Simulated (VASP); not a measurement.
# Hf8Si7 (a cell with a defect) in VASP: a series of runs, part 2 of 2

VASP 6.6.1. The steps go on from the part before.

### 4 Single point, PBE

Contents of INCAR:

```
PREC = Accurate
ENCUT = 520
EDIFF = 1E-6
ISMEAR = 0
SIGMA = 0.1
LREAL = Auto
LASPH = T
NELM = 80
ALGO = Fast
ISIF = 2
LWAVE = F
LCHARG = F
GGA = PE
NBANDS = 67
```

Contents of KPOINTS:

```
Automatic mesh
0
Gamma
  2 2 3
```

Contents of POSCAR:

```
Hf8Si7
1.0
    6.9062790000      0.0000000000      0.0000000000
    0.0000000000      7.5629220000      0.0000000000
    0.0000000000      0.0000000000      5.2361000000
Si Hf
7 8
Direct
   -0.0118093984     -0.0421396651      0.4607515135
    0.4544379108      0.3779655535      0.1352554382
    0.5429625707      0.1265186921      0.8555132637
    0.9675252042      0.3598377717      0.3810431428
    0.0335031353      0.6370007518      0.6234523787
    0.4577573539      0.8726205295      0.1410032276
    0.5479190748      0.6226053898      0.8613034510
    0.1754584488      0.1259447076      0.0978535551
    0.3193939892      0.3774166916      0.6254042131
    0.6655555039      0.1293660043      0.3688302362
    0.8295635030      0.3752097404      0.8769994843
    0.1692759589      0.6266292314      0.1243270755
    0.3340680271      0.8712960414      0.6304679055
    0.6832596830      0.6247049751      0.3719031340
    0.8268564013      0.8764182680      0.9034476041
```

Potentials or basis: VASP PAW PBE potentials, release 64 (Si, Hf_pv).

Command:

```sh
$ cat potpaw_PBE.64/Si/POTCAR potpaw_PBE.64/Hf_pv/POTCAR > POTCAR
$ mpirun -np 1 vasp_std > vasp.out
```

OUTCAR:

```text
PREC = Accurate
   ENCUT = 520
   EDIFF = 1E-6
   ISMEAR = 0
   LREAL = Auto
   LASPH = T
   NELM = 80
   ISIF = 2
   GGA = PE

 ion  position               nearest neighbor table
   1  0.988  0.958  0.461-   5 2.59  10 2.62   8 2.63  13 2.63  15 2.64   4 3.07  15 3.18  12 3.31
                            14 3.32
   2  0.454  0.378  0.135-   7 2.43   3 2.48  10 2.68   8 2.72  12 2.72   9 2.73  14 2.74   9 2.83
                            11 2.92
   3  0.543  0.127  0.856-   2 2.48   6 2.50  13 2.68  10 2.69   9 2.73  11 2.73  15 2.74  10 2.82
                             8 2.84
[... 795 lines left out ...]
  volume of cell :      273.49
      direct lattice vectors                 reciprocal lattice vectors
     6.906279000  0.000000000  0.000000000     0.144795772  0.000000000  0.000000000
     0.000000000  7.562922000  0.000000000     0.000000000  0.132224027  0.000000000
     0.000000000  0.000000000  5.236100000     0.000000000  0.000000000  0.190981838

 POSITION                                       TOTAL-FORCE (eV/Angst)
 -----------------------------------------------------------------------------------
      6.82472      7.24422      2.41254        -0.231948     -0.851639     -0.547708
      3.13848      2.85852      0.70821         0.029541      0.062060      0.022737
      3.74985      0.95685      4.47955         0.005977      0.044855      0.030371
      6.68200      2.72143      1.99518         0.015134      0.055559      0.080102
      0.23138      4.81759      3.26446         0.016335     -0.015240      0.075616
      3.16140      6.59956      0.73831         0.019583      0.051867     -0.001441
      3.78408      4.70872      4.50987         0.022601      0.061941      0.012894
      1.21177      0.95251      0.51237         0.031749      0.086422      0.088268
      2.20582      2.85437      3.27468         0.037251      0.068091      0.025423
      4.59651      0.97838      1.93123         0.018742      0.060385      0.040059
      5.72920      2.83768      4.59206        -0.015535      0.061649      0.044190
      1.16907      4.73915      0.65099         0.003310      0.092260      0.048576
      2.30717      6.58954      3.30119        -0.008242      0.059768      0.036041
      4.71878      4.72459      1.94732         0.032856      0.090018      0.017390
      5.71050      6.62828      4.73054         0.022648      0.072004      0.027483
 -----------------------------------------------------------------------------------
    total drift:                                0.000476      0.003321     -0.002785

  FREE ENERGIE OF THE ION-ELECTRON SYSTEM (eV)
  ---------------------------------------------------
  free  energy   TOTEN  =      -127.1858065488 eV

  energy  without entropy=     -127.1494181429  energy(sigma->0) =     -127.16761235
```

OSZICAR:

```text
N       E                     dE             d eps       ncg     rms          rms(c)
DAV:   1     0.476226457349E+03    0.47623E+03   -0.55544E+04  1072   0.150E+03
DAV:   2    -0.972967735966E+02   -0.57352E+03   -0.55442E+03  1264   0.363E+02
DAV:   3    -0.133047593875E+03   -0.35751E+02   -0.34311E+02  1320   0.585E+01
DAV:   4    -0.134138373831E+03   -0.10908E+01   -0.10796E+01  1312   0.104E+01
DAV:   5    -0.134160957310E+03   -0.22583E-01   -0.22500E-01  1312   0.144E+00    0.125E+02
RMM:   6    -0.127483811673E+03    0.66771E+01   -0.15911E+01  1209   0.956E+00    0.829E+01
RMM:   7    -0.128554891586E+03   -0.10711E+01   -0.28138E+01  1641   0.128E+01    0.122E+01
RMM:   8    -0.127319003086E+03    0.12359E+01   -0.34890E+00  1244   0.537E+00    0.531E+00
RMM:   9    -0.127202790359E+03    0.11621E+00   -0.27825E+00  1242   0.375E+00    0.308E+00
RMM:  10    -0.127182670909E+03    0.20119E-01   -0.22171E-01  1243   0.140E+00    0.816E-01
RMM:  11    -0.127185061727E+03   -0.23908E-02   -0.43898E-02  1502   0.516E-01    0.747E-01
RMM:  12    -0.127186043057E+03   -0.98133E-03   -0.15815E-02  1529   0.281E-01    0.198E-01
RMM:  13    -0.127185765194E+03    0.27786E-03   -0.30133E-03  1417   0.126E-01    0.137E-01
RMM:  14    -0.127185817120E+03   -0.51926E-04   -0.80663E-04  1517   0.651E-02    0.684E-02
RMM:  15    -0.127185805650E+03    0.11470E-04   -0.14765E-04  1477   0.296E-02    0.468E-02
RMM:  16    -0.127185805982E+03   -0.33196E-06   -0.43460E-05  1585   0.150E-02    0.244E-02
RMM:  17    -0.127185806549E+03   -0.56671E-06   -0.82877E-06  1169   0.656E-03
   1 F= -.12718581E+03 E0= -.12716761E+03  d E =-.363884E-01
```

stdout:

```text
POSCAR found type information on POSCAR SiHf
 POSCAR found :  2 types and      15 ions
 scaLAPACK will be used
 LDA part: xc-table for (Slater+PW92), standard interpolation
 POSCAR, INCAR and KPOINTS ok, starting setup
 FFT: planning ... GRIDC
 FFT: planning ... GRID_SOFT
 FFT: planning ... GRID
 WAVECAR not read
 entering main loop
```

Wall time 2.6 min (1 thread of Intel Xeon Platinum 8488C (Sapphire Rapids), shared host); peak memory 0.39 GiB.

Results:

```
Free energy            : -127.1858 eV
Pressure               : -1.2 GPa
Largest force          : 1.039 eV/Å
Band gap on the k mesh : none (metal or under the smearing width)
```

Forces in eV/Å, atoms in the order of the input:
```
Si  -0.232 -0.852 -0.548
Si   0.030  0.062  0.023
Si   0.006  0.045  0.030
Si   0.015  0.056  0.080
Si   0.016 -0.015  0.076
Si   0.020  0.052 -0.001
Si   0.023  0.062  0.013
Hf   0.032  0.086  0.088
Hf   0.037  0.068  0.025
Hf   0.019  0.060  0.040
Hf  -0.016  0.062  0.044
Hf   0.003  0.092  0.049
Hf  -0.008  0.060  0.036
Hf   0.033  0.090  0.017
Hf   0.023  0.072  0.027
```

Stress tensor (GPa, compression positive):
```
-0.26 -0.61  0.12
-0.61 -4.32 -1.51
 0.12 -1.51  1.11
```

Levels at points of the mesh, in eV from the Fermi level:
| k point | band 51 | band 52 | band 53 | band 54 | band 55 | band 56 | band 57 | band 58 | band 59 | band 60 |
| --- | --- | --- | --- | --- | --- | --- | --- | --- | --- | --- |
| (0.00, 0.00, 0.00) | -0.61 | -0.33 | -0.21 | 0.14 | 0.35 | 0.45 | 0.78 | 0.90 | 1.30 | 1.40 |
| (0.50, 0.00, 0.00) | -0.87 | -0.52 | -0.43 | -0.29 | -0.08 | 0.12 | 0.59 | 1.26 | 1.50 | 1.66 |
| (0.00, 0.50, 0.00) | -0.75 | -0.67 | -0.58 | -0.49 | -0.36 | 0.06 | 1.21 | 1.31 | 2.03 | 2.10 |
| (0.50, 0.50, 0.00) | -0.85 | -0.77 | -0.59 | -0.51 | -0.22 | 0.02 | 1.68 | 1.80 | 1.96 | 1.98 |

Caveat: the k mesh is coarse (spacing up to 0.45 Å⁻¹), so the values aren't converged. The run has no spin-orbit coupling, so splittings on Hf are missing.

### 5 Single point, PBE

Contents of INCAR:

```
  PREC = Accurate
  ENCUT = 520
  EDIFF = 1E-6
  ISMEAR = 0
  SIGMA = 0.1
  LREAL = Auto
  LASPH = T
  NELM = 100
  ALGO = Fast
  ISIF = 2
  LWAVE = F
  LCHARG = F
  GGA = PE
  NBANDS = 67
```

KPOINTS is that of step 4.

Contents of POSCAR:

```
Hf8Si7
1.0
    6.9062790000      0.0000000000      0.0000000000
    0.0000000000      7.5629220000      0.0000000000
    0.0000000000      0.0000000000      5.2361000000
Si Hf
7 8
Direct
   -0.0245273902     -0.0819546995      0.4194767098
    0.4562853600      0.3781453782      0.1346828747
    0.5419335072      0.1255743481      0.8556855293
    0.9663277432      0.3610235568      0.3809549092
    0.0351218073      0.6310943046      0.6288980348
    0.4583339306      0.8730774957      0.1384660339
    0.5478930116      0.6234965798      0.8586247398
    0.1760106998      0.1263163894      0.1059553866
    0.3202760850      0.3761084671      0.6244120624
    0.6676339024      0.1283686385      0.3709894769
    0.8274570141      0.3740656059      0.8772420313
    0.1700433765      0.6274929187      0.1253052845
    0.3292658753      0.8726962938      0.6281700120
    0.6840493991      0.6265395835      0.3704220699
    0.8269864279      0.8773685620      0.8951112469
```

Command:

```sh
$ cat potpaw_PBE.64/Si/POTCAR potpaw_PBE.64/Hf_pv/POTCAR > POTCAR
$ mpirun -np 1 vasp_std > vasp.out
```

Wall time 2.9 min (1 thread of Intel Xeon Platinum 8488C (Sapphire Rapids), shared host); peak memory 0.39 GiB.

Results (log left out):

```yaml
Free_energy: -127.6384 eV
Pressure: -1.5 GPa
Largest_force: 1.015 eV/Å
Band_gap_on_the_k_mesh: none (metal or under the smearing width)
```

Forces on the atoms (eV/Å):
```
Si  -0.239 -0.796 -0.582
Si   0.050  0.066  0.039
Si  -0.004  0.045  0.050
Si  -0.006  0.095  0.048
Si   0.054 -0.081  0.127
Si   0.026  0.071  0.000
Si   0.016  0.086  0.004
Hf   0.034  0.069  0.164
Hf   0.045  0.039  0.028
Hf   0.060  0.033  0.071
Hf  -0.029  0.037  0.045
Hf   0.034  0.082  0.045
Hf  -0.076  0.084  0.010
Hf   0.026  0.096  0.016
Hf   0.010  0.073 -0.065
```

Stress tensor (GPa, compression positive):
```
-1.00 -0.37  0.19
-0.37 -3.91 -0.88
 0.19 -0.88  0.55
```

Levels at points of the mesh, in eV from the Fermi level:
| k point | band 53 | band 54 | band 55 | band 56 | band 57 | band 58 |
| --- | --- | --- | --- | --- | --- | --- |
| (0.00, 0.00, 0.00) | -0.36 | 0.10 | 0.28 | 0.49 | 0.82 | 1.00 |
| (0.50, 0.00, 0.00) | -0.39 | -0.29 | -0.04 | 0.11 | 0.73 | 1.20 |
| (0.00, 0.50, 0.00) | -0.53 | -0.52 | -0.36 | 0.09 | 1.22 | 1.23 |
| (0.50, 0.50, 0.00) | -0.73 | -0.59 | -0.14 | 0.07 | 1.67 | 1.71 |

Caveat: the k mesh is coarse (spacing up to 0.45 Å⁻¹), so the values aren't converged.

### 6 The runs side by side

```csv
cell,gap on the mesh (eV),pressure (GPa),largest force (eV/Å)
"Pm, 18.23 Å³/atom",none,-1.4,0.02
"P-1, 18.23 Å³/atom",none,-1.0,0.02
"P1, 18.23 Å³/atom",none,-1.5,1.02
```

Alike in all rows: task single point; level PBE; potentials or basis VASP PAW PBE potentials, release 64 (Si, Hf_pv); no spin polarisation; k mesh 2 × 2 × 3; cutoff (eV) 520; smearing gaussian 0.1 eV; the mesh is coarse, so values aren't converged.

Caveats: all runs use coarse meshes.

Total energies depend on the potentials used, so only differences within one code and one set of settings carry meaning.
